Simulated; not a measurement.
# SrCu2B2O6 (I-42m): magnetic orders compared

One table from this session's results is given with a row withheld; the runs are named, their logs left out.

Method: DFT PBE+U (U_eff = 4 eV on Cu 3d), scalar-relativistic, plane waves, PAW.

## The starting structure

Symmetry: I-42m, No. 121, tetragonal system. Conventional cell: a = 9.087 Å, b = 9.087 Å, c = 6.871 Å, α = 90.00°, β = 90.00°, γ = 90.00°. Sr (site symmetry 222) has 8 O at 2.64 to 2.71 Å as nearest neighbours. Around Cu (site symmetry m) lie 4 O at 1.95 to 1.98 Å and 1 B at 2.34 Å. B (site symmetry m) has 3 O at 1.37 to 1.39 Å as nearest neighbours. O (site symmetry m) has 1 B at 1.37 Å and 2 Cu at 1.95 Å as nearest neighbours. O (site symmetry 1) is surrounded by 1 B at 1.39 Å and 1 Cu at 1.98 Å.

As a file:

```cif
data_structure
_symmetry_space_group_name_H-M 'P 1'
_symmetry_Int_Tables_number 1
_cell_length_a 7.2862
_cell_length_b 7.2862
_cell_length_c 7.2862
_cell_angle_alpha 102.844
_cell_angle_beta 102.844
_cell_angle_gamma 123.739
_cell_volume 283.67
loop_
_atom_site_label
_atom_site_type_symbol
_atom_site_fract_x
_atom_site_fract_y
_atom_site_fract_z
_atom_site_occupancy
Sr1 Sr 0.50000 0.00000 0.50000 1
Sr2 Sr 0.00000 0.50000 0.50000 1
Cu1 Cu 0.39672 0.39672 0.22882 1
Cu2 Cu 0.60328 0.83210 0.00000 1
Cu3 Cu 0.16790 0.16790 0.77118 1
Cu4 Cu 0.83210 0.60328 0.00000 1
B1 B 0.53735 0.53735 0.59093 1
B2 B 0.46265 0.05358 0.00000 1
B3 B 0.94642 0.94642 0.40907 1
B4 B 0.05358 0.46265 0.00000 1
O1 O 0.60715 0.60715 0.80082 1
O2 O 0.39285 0.19367 0.00000 1
O3 O 0.80633 0.80633 0.19918 1
O4 O 0.19367 0.39285 0.00000 1
O5 O 0.40465 0.58660 0.47521 1
O6 O 0.41340 0.88861 0.81805 1
O7 O 0.11139 0.92943 0.52479 1
O8 O 0.07057 0.59535 0.18195 1
O9 O 0.59535 0.07057 0.18195 1
O10 O 0.58660 0.40465 0.47521 1
O11 O 0.88861 0.41340 0.81805 1
O12 O 0.92943 0.11139 0.52479 1
```

An earlier run at PBE+U (U_eff = 4 eV on Cu 3d) left this cell at 12.894 Å³/atom and 0.00 GPa (4×4×4 mesh).

The first run:

input.yaml

```yaml
crystal:
  lattice:
    - [-4.5435239073, 4.5435239073, 3.4352793447]
    - [4.5435239073, -4.5435239073, 3.4352793447]
    - [4.5435239073, 4.5435239073, -3.4352793447]
  atoms:
    - { symbol: Sr, position: [0.5, 0.0, 0.5] }
    - { symbol: Sr, position: [0.0, 0.5, 0.5] }
    - { symbol: Cu, position: [0.3967184708, 0.3967184708, 0.2288202021], spin: 1.0 }
    - { symbol: Cu, position: [0.6032815292, 0.8321017313, 0.0], spin: -1.0 }
    - { symbol: Cu, position: [0.1678982687, 0.1678982687, 0.7711797979], spin: 1.0 }
    - { symbol: Cu, position: [0.8321017313, 0.6032815292, 0.0], spin: -1.0 }
    - { symbol: B, position: [0.5373546224, 0.5373546224, 0.5909309572] }
    - { symbol: B, position: [0.4626453776, 0.0535763348, 0.0] }
    - { symbol: B, position: [0.9464236652, 0.9464236652, 0.4090690428] }
    - { symbol: B, position: [0.0535763348, 0.4626453776, 0.0] }
    - { symbol: O, position: [0.607147411, 0.607147411, 0.8008185763] }
    - { symbol: O, position: [0.392852589, 0.1936711653, 0.0] }
    - { symbol: O, position: [0.8063288347, 0.8063288347, 0.1991814237] }
    - { symbol: O, position: [0.1936711653, 0.392852589, 0.0] }
    - { symbol: O, position: [0.4046453378, 0.5865990096, 0.4752120972] }
    - { symbol: O, position: [0.4134009904, 0.8886130876, 0.8180463281] }
    - { symbol: O, position: [0.1113869124, 0.9294332406, 0.5247879028] }
    - { symbol: O, position: [0.0705667594, 0.5953546622, 0.1819536719] }
    - { symbol: O, position: [0.5953546622, 0.0705667594, 0.1819536719] }
    - { symbol: O, position: [0.5865990096, 0.4046453378, 0.4752120972] }
    - { symbol: O, position: [0.8886130876, 0.4134009904, 0.8180463281] }
    - { symbol: O, position: [0.9294332406, 0.1113869124, 0.5247879028] }
basis:
  ecutwfc: 420
  ecutrho_ratio: 4
kpoints:
  mp_grid: { grid: [3, 3, 3] }
hamiltonian:
  xc: pbe
  hubbard: { sites: [{ species: Cu, l: d, u_eff: 4.0 }] }
scf:
  occupations: { method: gaussian, width: 0.05 }
output:
  forces: true
  stress: true
  eigenvalues: true
  populations: true
  hubbard: { sites: [{ species: Cu, l: d }] }
magnetization:
  spin_polarized: true
```

Launch:

```sh
$ dft run input.yaml --threads 8 --pin off --max-ram 22528MiB --backend cpu --events-out ev --progress --plain --runs-dir out
```

Steps of the session up to this table: Coarse mesh, to find the state of the open shells; Antiferromagnetic, in the cell as typed; Ferrimagnetic, in the cell as typed.

One table of the session follows, with a row left open; its other results are not shown here.

It belongs to the step «The orders side by side». 

```
                                      order  above the lowest (meV/atom)  gap on the mesh (eV)
                              ferromagnetic                            ?                     ?
antiferromagnetic, in the cell as typed (1)                          0.5                  1.27
antiferromagnetic, in the cell as typed (2)                          0.0                  1.36
        ferrimagnetic, in the cell as typed                          1.1                  1.18
```

**Question.** Estimate the row for ferromagnetic.

The run gave: above the lowest (meV/atom): 3.8; gap on the mesh (eV): 0.91. In the column «above the lowest (meV/atom)» it is the highest.

To keep in mind: Only these orders were tried, at zero temperature; the one found in experiment may not be among them. Warnings in the runs' records: stability check not made.

Time and hardware: 8 of the runs behind this (inputs of 22 atoms) took 23 s to 5.1 min of wall time each (median 28 s), on 8 threads of Arm Neoverse V1. Among them: PBE+U single point (3 runs), 23 to 27 s each; PBE+U fixed-volume relaxation, 81 s; PBE+U cell relaxation, 5.1 min. The times give a sense of scale, and aren't a controlled comparison. The hosts were shared with other jobs. The program was a development build.
